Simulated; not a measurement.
YN:

```
Y N
1.0
     0.00000    2.64799    2.64799
     2.64799    0.00000    2.64799
     2.64799    2.64799    0.00000
Y N
1 1
Direct
  0.00000 0.00000 0.00000
  0.25000 0.25000 0.25000
```

The cell comes from a database or a generator and needn't be the stable form of this composition.

- Program: an electronic-structure code
- Task: relaxation of cell and atoms
- Functional: PBE
- Dispersion: D4
- Potentials or basis: built-in PAW
- Cutoff: 420 eV (not typed: the program's choice for these potentials)
- k mesh: 9 × 9 × 9
- Occupations: fermi-dirac, width 0.05 eV
- Spin: no spin polarisation

At the start: volume 18.57 Å³/atom.

Question: Where does the relaxation end?

Answer: It ends after 7 steps and the volume is 17.96 Å³/atom (-3.3 %); space group F-43m (No. 216, to 0.05 Å).

The path:
```csv
step,energy change (eV),largest force (eV/Å),volume (Å³)
1,0.0000,0.0000,37.13
2,-0.0128,0.0000,35.36
3,-0.0154,0.0000,35.97
4,-0.0155,0.0000,35.95
5,-0.0140,0.0000,35.95
6,-0.0140,0.0000,35.93
7,-0.0140,0.0000,35.93
```

Final structure:
```
CELL_PARAMETERS angstrom
0.00000 2.61895 2.61895
2.61895 0.00000 2.61895
2.61895 2.61895 0.00000
ATOMIC_POSITIONS crystal
Y 0.00000 0.00000 0.00000
N 0.25000 0.25000 0.25000
```

Caveat: the plane-wave basis is chosen anew once the cell has moved, so the energies of steps on either side of that aren't comparable.

The PBE+D4 cell relaxation behind this (2 atoms in its input) took 7.8 s on 2 threads of Arm Neoverse V2, with a peak memory of 0.31 GiB. The command was `dft run input.yaml --threads 2 --pin off --max-ram 5632MiB --backend cpu --events-out ev --progress --plain --runs-dir out`. The host was shared, so the time is rough. The program was a development build.
